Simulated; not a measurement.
Input and command of a plane-wave DFT calculation:

```yaml
crystal:
  lattice:
    - [2.385167275, -1.3770762782, -0.0048015105]
    - [2.385167275, 1.3770762782, -0.0048015105]
    - [-1.5819841559, 0.0, 4.1234129877]
  atoms:
    - { symbol: Ni, position: [0.0, 0.0, 0.0] }
    - { symbol: O, position: [0.7429727946, 0.7429727946, 0.2288938012] }
    - { symbol: O, position: [0.2570272054, 0.2570272054, 0.7711061988] }
basis:
  ecutwfc: 420
kpoints:
  mp_grid: { grid: [12, 12, 6] }
hamiltonian:
  xc: pbe
  dispersion: d3bj
  hubbard: { sites: [{ species: Ni, l: d, u_eff: 6.2 }] }
scf:
  occupations: { method: gaussian, width: 0.02 }
output:
  forces: true
  stress: true
  eigenvalues: true
relax:
  adjacent_minimum: "off"
  f_tol: 0.01
  max_steps: 30
  cell: { stress_tol: 0.1, fix: [volume] }
```

```bash
dft run input.yaml --threads 1 --pin off --max-ram 2560MiB --backend cpu --events-out ev --progress --plain --runs-dir out
```

Processor: Intel(R) Xeon(R) 6975P-C (Granite Rapids), 1 thread, on a host shared with other jobs.

**Question.** Estimate time, memory and problem size.

**Answer.** About 41 s on 1 thread of Intel(R) Xeon(R) 6975P-C (Granite Rapids), on a shared host, peak memory 0.52 GiB. It solves 19 bands at 242 k points (the mesh reduced by the symmetry that the task leaves, which can be less than the crystal's) with about 535 plane waves, in 44 SCF iterations over 7 ionic steps.
